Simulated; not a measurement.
# LaIrGe3 (LaGe3Ir-type): a single-point run

Wanted: a converged single-point run for LaIrGe3 (LaGe3Ir-type), and a check of what comes out. The structure is shown as the input types it.

Computed with an electronic-structure code (DFT PBE, spin-orbit coupling, plane waves, PAW, unless a step's input says otherwise).

3 further runs of the same task are left out: 2 that didn't finish, 1 set aside as unsound or not needed.

## Step 1: The system as given

Symmetry: I4mm, No. 107, tetragonal system. The conventional cell has a = 4.476 Å, b = 4.476 Å, c = 10.164 Å, α = 90.00°, β = 90.00°, γ = 90.00°. Ge (site symmetry 2mm) is surrounded by 2 Ir at 2.47 Å and 2 Ge at 2.75 Å. Ge (site symmetry 4mm) is surrounded by 1 Ir at 2.42 Å and 4 Ge at 2.75 Å. Ir (site symmetry 4mm) is surrounded by 5 Ge at 2.42 to 2.47 Å. La (site symmetry 4mm) is surrounded by 12 Ge at 3.26 to 3.49 Å and 5 Ir at 3.46 to 3.56 Å.

Structure file:

```cif
data_structure
_symmetry_space_group_name_H-M 'P 1'
_symmetry_Int_Tables_number 1
_cell_length_a 5.9870
_cell_length_b 5.9870
_cell_length_c 5.9870
_cell_angle_alpha 136.103
_cell_angle_beta 136.103
_cell_angle_gamma 63.821
_cell_volume 101.80
loop_
_atom_site_label
_atom_site_type_symbol
_atom_site_fract_x
_atom_site_fract_y
_atom_site_fract_z
_atom_site_occupancy
Ge1 Ge 0.34252 0.84252 0.50000 1
Ge2 Ge 0.84252 0.34252 0.50000 1
Ge3 Ge 0.00056 0.00056 0.00000 1
Ir1 Ir 0.23858 0.23858 0.00000 1
La1 La 0.57885 0.57885 0.00000 1
```

## Step 2: The calculation

File input.yaml:

```yaml
crystal:
  lattice:
    - [-2.2377654686, 2.2377654686, 5.0822136243]
    - [2.2377654686, -2.2377654686, 5.0822136243]
    - [2.2377654686, 2.2377654686, -5.0822136243]
  atoms:
    - { symbol: Ge, position: [0.3425241469, 0.8425241469, 0.5] }
    - { symbol: Ge, position: [0.8425241469, 0.3425241469, 0.5] }
    - { symbol: Ge, position: [0.00055788, 0.00055788, 0.0] }
    - { symbol: Ir, position: [0.2385809039, 0.2385809039, 0.0] }
    - { symbol: La, position: [0.5788504121, 0.5788504121, 0.0] }
basis:
  ecutwfc: 420
  ecutrho_ratio: 2
kpoints:
  mp_grid: { grid: [10, 10, 10] }
hamiltonian:
  xc: pbe
scf:
  occupations: { method: gaussian, width: 0.05 }
  max_iter: 100
output:
  forces: true
  stress: true
magnetization:
  noncollinear: true
  spin_orbit: true
```

Run with:

```console
$ dft run input.yaml --threads 4 --pin off --max-ram 7168MiB --backend cpu --events-out ev --progress --plain --runs-dir out
```

What happens when this is run?

This run ends as converged, with warnings (cutoff below recommended). Its log warns: «basis.ecutrho_ratio = 2 (ecutrho = 840 eV) is below the records' recommended 1680 eV»

Look at the input: basis.ecutrho_ratio is 2. The density cutoff must be at least four times the energy cutoff of the waves.

Run again and compare: set basis.ecutrho_ratio to 4.

Cost: of two timed runs behind this (inputs of 5 atoms), the shorter needed 64 s of wall time and the longer 5.9 min, on 4 threads of Arm Neoverse V2. The hosts were shared with other jobs. The program was a development build.
